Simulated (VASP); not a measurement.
A run of VASP 6.6.1:

The input INCAR:

```
SYSTEM = Li2S
PREC     = Accurate       ! precision mode
ENCUT    = 520            ! plane-wave cutoff, eV
EDIFF    = 1E-7           ! SCF threshold, eV
ISMEAR   = -1             ! smearing method
SIGMA    = 0.1551         ! smearing width, eV
LREAL    = Auto         
LASPH    = .TRUE.         ! aspherical terms in the spheres
NELM     = 80             ! most SCF steps
ALGO     = Fast           ! electronic algorithm
ISIF     = 2              ! what is computed and relaxed
LWAVE    = .FALSE.        ! write WAVECAR
LCHARG   = .FALSE.        ! write CHGCAR
GGA      = PE             ! functional
NBANDS   = 51             ! bands
```

Contents of KPOINTS:

```
Automatic mesh
0
Gamma
  2 2 2
  0.5 0.5 0.5
```

POSCAR

```
Li2S
1.0
    5.8199499904     -2.9099749952      2.9099749952
    2.9099749952     -5.8199499904     -2.9099749952
    5.8199499904      2.9099749952     -2.9099749952
Li S
12 6
Direct
    0.4865870276      0.3397776046      0.6208248363
    0.8479927390      0.3329883137      0.1741856892
    0.0407397544      0.9880664512      0.6645995251
    0.6262293214     -0.0216477232      0.1011482918
    0.8166335349      0.6543721750      0.5898306696
    0.2955958389      0.6415549972      0.0939057897
    0.0258725591      0.6054914571      0.9027409185
    0.4779391870      0.7602100832      0.3522211537
    0.7059968454      0.3282027056      0.8496528335
    0.2357500212      0.2984495290      0.3629959026
    0.2730902905      0.0818445750      0.8907414168
    0.9249186005     -0.0927217589      0.3501294690
    0.2214516165      0.6480893031      0.5179113231
    0.6118648509      0.6901398362     -0.0128823272
    0.8565451035      0.3372583390      0.5197874561
    0.3443992079      0.3286551723      0.0071226557
    0.5381087762      0.0458726737      0.4685857275
   -0.0198424958     -0.0319592666      0.0096542067
```

Potentials or basis: VASP PAW PBE potentials, release 64 (Li_sv, S).

Launch:

```bash
$ cat potpaw_PBE.64/Li_sv/POTCAR potpaw_PBE.64/S/POTCAR > POTCAR
$ mpirun -np 1 vasp_std > vasp.out
```

Hardware: 1 thread of Intel(R) Xeon(R) Platinum 8559C (Emerald Rapids) (shared host).

Q: How long does it take, and how much memory?

A: It took 5.6 min on 1 thread of Intel(R) Xeon(R) Platinum 8559C (Emerald Rapids), with other jobs on the host, peak memory 0.39 GiB. Counts: scf iterations 41, k points 8.
